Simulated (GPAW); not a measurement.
Runs of GPAW 26.7.0 on Mo. Symmetry: Im-3m, No. 229, cubic system. Conventional cell: a = 3.168 Å, b = 3.168 Å, c = 3.168 Å, α = 90.00°, β = 90.00°, γ = 90.00°. Around Mo (site symmetry m-3m) lie 8 Mo at 2.74 Å. 

```tsv
level	potentials or basis	eigensolver	gap on the mesh (eV)	pressure (GPa)	relaxed volume (Å³/atom)
PBEsol	PAW data sets generated in the run's folder for this functional, pw	-	none	0.0	15.29
LDA	the program's PAW data sets (release 1.2.1) made for this functional, pw	-	none	-0.1	15.00
r2SCAN	GPAW PAW data sets (gpaw-data 1.2.1), pw	-	none	0.0	(a)
revPBE	the program's PAW data sets (release 1.2.1) made for this functional, pw	-	none	0.0	15.92
RPBE	the program's PAW data sets (release 1.2.1) made for this functional, pw	-	none	-0.1	16.00
BLYP	PAW data sets generated in the run's folder for this functional, pw	davidson	none	0.0	(b)
```

Alike in all rows: task relaxation of cell and atoms; no spin polarisation; cell relaxed; k mesh 12 × 12 × 12; cutoff (eV) 600; smearing fermi-dirac 0.05 eV.

Estimate the missing entries.

(a) 15.68; (b) 16.34.

Caveats: the real-space grid changes only in steps as the cell moves; the PAW data sets were made with another functional, which shifts forces and pressure a little (some runs).

A k mesh can miss the band edges, and the runs leave out spin-orbit coupling on Mo.

A gap of «none» marks a metal or a gap under the smearing width.

Runs at the PBE level aren't shown here.

Wall-clock times: revPBE cell relaxation, 15 s; RPBE cell relaxation, 15 s; BLYP cell relaxation, 21 s; LDA cell relaxation, 21 s; PBEsol cell relaxation, 23 s; r2SCAN cell relaxation, 77 s. They ran on one thread of Arm Neoverse V2. Each time covers all that its run computed. The hosts were shared, so the times are rough.
